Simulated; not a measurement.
LiH: stiffness from a series of strains

```
CELL_PARAMETERS angstrom
0.00000 2.03250 2.03250
2.03250 0.00000 2.03250
2.03250 2.03250 0.00000
ATOMIC_POSITIONS crystal
Li 0.00000 0.00000 0.00000
H 0.50000 0.50000 0.50000
```

Atom numbers follow the list: Li1, H2.

The geometry is COD entry 1010896, unchecked; take it as a test cell. It differs from other determinations.

The calculation used DFT, LDA, all-electron LAPW, scalar-relativistic.

Settings: a Γ-centred 11×11×11 k mesh, Fermi–Dirac smearing of 0.03 eV, basis error target 1 meV/atom, no spin polarisation.

The strain is applied along the Cartesian axes of the cell as listed (the other components stay zero). Fractional coordinates are held (clamped ions).

σ is the change of stress from the unstrained cell, whose pressure is -3.90 GPa (positive in compression); in σ tension is positive, so slopes are stress–strain coefficients at that pressure.

Only quantities that a quadratic follows smoothly over the whole series are listed; rougher ones are left out.

```csv
εzz,σzz (GPa),σxx (GPa)
-0.0200,-1.48,-0.14
0.0000,0.00,0.00
0.0100,0.64,0.07
0.0200,1.21,0.13
```

Fit the series and read off the stiffness at zero strain.

Least-squares fits y = p0 + p1 x + p2 x² to the rows give σzz (GPa): p1 = 67.3, p2 = -340; σxx (GPa): p1 = 6.78, p2 = -16. So C11 = 67 GPa and C12 = 7 GPa, which gives B = (C11 + 2 C12)/3 = 27 GPa.

One run, at εzz = -0.0100, is withheld. Predict its row.

The fits give -0.71, -0.07; the run gave -0.70, -0.07.

Cost: 5 timed runs behind this (inputs of 2 atoms) took 1.6 to 2.6 s of wall time each (median 2.2 s), on one thread of Intel Xeon 6975P-C (Granite Rapids). Launch command: `dft run input.yaml --threads 1 --pin off --max-ram 3072MiB --backend cpu --events-out ev --progress --plain --runs-dir out`. The hosts were shared, and the program was a development build.
